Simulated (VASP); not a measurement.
The system is Ba2ZrO4.

```
CELL_PARAMETERS angstrom
-2.10225 2.10225 6.79350
2.10225 -2.10225 6.79350
2.10225 2.10225 -6.79350
ATOMIC_POSITIONS crystal
Ba 0.35240 0.35240 0.00000
Ba 0.64760 0.64760 0.00000
Zr 0.00000 0.00000 0.00000
O 0.17200 0.17200 0.00000
O 0.82800 0.82800 0.00000
O 0.50000 0.00000 0.50000
O 0.00000 0.50000 0.50000
```

* Program: VASP 6.6.1
* Task: relaxation of cell and atoms
* Functional: PBE
* Potentials or basis: VASP PAW PBE potentials, release 64 (Ba_sv, Zr_sv, O)
* Cutoff: 520 eV
* k mesh: 9 × 9 × 9
* Occupations: gaussian, width 0.1 eV
* Spin: no spin polarisation

At the start: pressure -0.1 GPa; volume 17.16 Å³/atom.

Q: Where does the relaxation end?

A: Over 10 steps the energy falls by 79.9 meV/atom and the volume is 17.40 Å³/atom (+1.4 %); space group I4/mmm (No. 139, to 0.05 Å).

The path:
```tsv
step	energy change (eV)	largest force (eV/Å)	pressure (GPa)	volume (Å³)
1	0.0000	2.5012	-0.08	120.09
2	-0.4587	1.1163	0.56	119.93
3	-0.5332	0.2009	1.80	119.83
4	-0.5344	0.1805	1.60	119.84
5	-0.5504	0.1777	-1.43	123.13
6	-0.5535	0.1533	-0.58	122.17
7	-0.5589	0.0434	0.00	121.72
8	-0.5590	0.0289	0.08	121.66
9	-0.5590	0.0264	0.09	121.65
10	-0.5591	0.0091	0.03	121.81
```

Final structure:
```yaml
crystal:
  lattice:
    - [-2.11472, 2.11472, 6.80924]
    - [2.11472, -2.11472, 6.80924]
    - [2.11472, 2.11472, -6.80924]
  atoms:
    - { symbol: Ba, position: [0.35304, 0.35304, 0.00000] }
    - { symbol: Ba, position: [0.64696, 0.64696, 0.00000] }
    - { symbol: Zr, position: [0.00000, 0.00000, 0.00000] }
    - { symbol: O, position: [0.15651, 0.15651, 0.00000] }
    - { symbol: O, position: [0.84349, 0.84349, 0.00000] }
    - { symbol: O, position: [0.50000, 0.00000, 0.50000] }
    - { symbol: O, position: [0.00000, 0.50000, 0.50000] }
```

Time and hardware: the PBE cell relaxation behind this (7 atoms in its input) took 35 min on 2 MPI ranks of Intel Xeon Platinum 8488C (Sapphire Rapids). The command was `mpirun -np 2 vasp_std > vasp.out`. The host was shared with other jobs, which can slow a run.
